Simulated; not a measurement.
A first try at a dry run that shows the plan of AgClO₄, space group F-43m, using the program through its Python package.

`agclo4.py`
```python
"""What the engine would do for AgClO4, without solving."""

import dft as az

structure = (
    az.Lattice.from_parameters(4.893179, 4.893179, 4.893179, alpha=60.0, beta=60.0, gamma=60.0)
    .atom("Ag", (0.5, 0.5, 0.5))
    .atom("Cl", (0.0, 0.0, 0.0))
    .atom("O", (0.127, 0.127, 0.127))
    .atom("O", (0.619, 0.127, 0.127))
    .atom("O", (0.127, 0.127, 0.619))
    .atom("O", (0.127, 0.619, 0.127))
)

job = (
    structure.calculation()
    .functional("r2scan")  # exchange and correlation
    .basis(-500)
    .kpoints(spacing=0.29)  # finer meshes matter most for metals
    .occupations("fermi_dirac", width=100 * az.meV)  # fractional filling near the Fermi level
)
session = job.session()
print("features:", ", ".join(session.active_features))
print("SCF threshold (eV):", session.dr2_threshold)
planned = session.plan(dry_run=True)
told = planned.describe()
for name in ("ecut_ev", "ecutrho_ev", "n_bands", "nominal_top_band", "n_pw_range", "fft_dense", "fft_smooth", "n_sym_ops", "cell_volume_ang3"):
    print(f"{name:18s} {told[name]}")
print("irreducible k-points and weights")
for k, weight in zip(told.kpoints_frac, told.kweights):
    print(f"  {k[0]:8.4f} {k[1]:8.4f} {k[2]:8.4f}  {weight:.5f}")
```

```console
$ python agclo4.py
Traceback (most recent call last):
  File "agclo4.py", line 22, in <module>
    session = job.session()
  ...
dft.RefusalError: invalid value for `basis.ecutwfc`: must be finite and > 0; got -500 eV
```
(Library frames cut from the traceback.)

Why does it end like this?

The fault: the cutoff is negative. The correction:

`agclo4.py`
```python
"""What the engine would do for AgClO4, without solving."""

import dft as az

structure = (
    az.Lattice.from_parameters(4.893179, 4.893179, 4.893179, alpha=60.0, beta=60.0, gamma=60.0)
    .atom("Ag", (0.5, 0.5, 0.5))
    .atom("Cl", (0.0, 0.0, 0.0))
    .atom("O", (0.127, 0.127, 0.127))
    .atom("O", (0.619, 0.127, 0.127))
    .atom("O", (0.127, 0.127, 0.619))
    .atom("O", (0.127, 0.619, 0.127))
)

job = (
    structure.calculation()
    .functional("r2scan")  # exchange and correlation
    .basis(550)
    .kpoints(spacing=0.29)  # finer meshes matter most for metals
    .occupations("fermi_dirac", width=100 * az.meV)  # fractional filling near the Fermi level
)
session = job.session()
print("features:", ", ".join(session.active_features))
print("SCF threshold (eV):", session.dr2_threshold)
planned = session.plan(dry_run=True)
told = planned.describe()
for name in ("ecut_ev", "ecutrho_ev", "n_bands", "nominal_top_band", "n_pw_range", "fft_dense", "fft_smooth", "n_sym_ops", "cell_volume_ang3"):
    print(f"{name:18s} {told[name]}")
print("irreducible k-points and weights")
for k, weight in zip(told.kpoints_frac, told.kweights):
    print(f"  {k[0]:8.4f} {k[1]:8.4f} {k[2]:8.4f}  {weight:.5f}")
```

With that change:

```console
$ python agclo4.py
features: FinerXcGrid, AnyPaw, Paw, Mgga, R2scan, FractionalOccupations
SCF threshold (eV): 1e-07
ecut_ev            550.0
ecutrho_ev         2200.0
n_bands            31
nominal_top_band   25
n_pw_range         [2397, 2452]
fft_dense          [40, 40, 40]
fft_smooth         [40, 40, 40]
n_sym_ops          24
cell_volume_ang3   82.8434757681528
irreducible k-points and weights
    0.0000   0.0000   0.0000  0.00463
    0.0000   0.0000   0.1667  0.03704
    0.0000   0.0000   0.3333  0.03704
    0.0000   0.0000  -0.5000  0.01852
    0.0000   0.1667   0.1667  0.02778
    0.0000   0.1667   0.3333  0.11111
    0.0000   0.1667  -0.5000  0.11111
    0.0000   0.1667  -0.3333  0.11111
    0.0000   0.1667  -0.1667  0.05556
    0.0000   0.3333   0.3333  0.02778
    0.0000   0.3333  -0.5000  0.11111
    0.0000   0.3333  -0.3333  0.05556
    0.0000  -0.5000  -0.5000  0.01389
    0.1667   0.3333  -0.5000  0.11111
    0.1667   0.3333  -0.3333  0.11111
    0.1667  -0.5000  -0.3333  0.05556
```
